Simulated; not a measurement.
**GaN: Mg on a Ga site**

All numbers below come from DFT LDA, scalar-relativistic, plane waves, PAW. Settings: 420 eV cutoff, 2×2×2 k-mesh, shifted by half a step, Gaussian smearing of 0.01 eV, collinear spin in charge 0 alone.

Host crystal, relaxed:

```yaml
crystal:
  lattice:
    - [0.00000, 2.22770, 2.22770]
    - [2.22770, 0.00000, 2.22770]
    - [2.22770, 2.22770, 0.00000]
  atoms:
    - { symbol: Ga, position: [0.00000, 0.00000, 0.00000] }
    - { symbol: N, position: [0.25000, 0.25000, 0.25000] }
```

Supercell of 32 atoms, rows in host cell vectors: 1 1 1; 1 1 -3; -3 1 1. Atoms relax at the host's cell from a start displaced at random by 0.06 Å near the defect, so other minima may exist. The cell is small, so energies carry finite-size errors of tenths of an eV. The host's Kohn–Sham gap is 1.96 eV. Charged cells are corrected for image charges with the computed static dielectric tensor (mean 10.1) and aligned with the host's potential at far atoms (alignment terms reach 0.18 eV; the program doubts the alignment in some charges, where it is up to 0.18 eV). No band-filling term is added, and the Fermi level counts from the host's valence band top.

Defect: Mg on a Ga site at (0.000, 0.000, 0.000) of the host cell.

(1) Does the neutral defect carry a moment, and how do its surroundings relax?

(2) Charges 0, -1 were computed. Which is stable where in the gap?

## Answers

(1) It changes the cell's moment by 1.00 μB. The nearest neighbours before are 4 N at 1.93 Å; after relaxation the atoms near the site are 4 N at 2.02 Å; the largest move is 0.09 Å.

(2) Among the charges computed the stable one is -1 at the valence band top and stays so across the gap. In charge 0 the extra carrier would gain by moving to a band edge of the host, so it isn't bound in the gap. In charge 0 the cell has partly filled bands: a level of the defect may be part filled, the carrier may sit in the host's bands, or levels may cross between the k points, so transitions that involve it are doubtful. Levels between neighbouring charges: (0/-1) -0.02 eV.

Cost: 3 runs of about 28 core-minutes in all, on AMD EPYC (Zen 3) (shared hosts).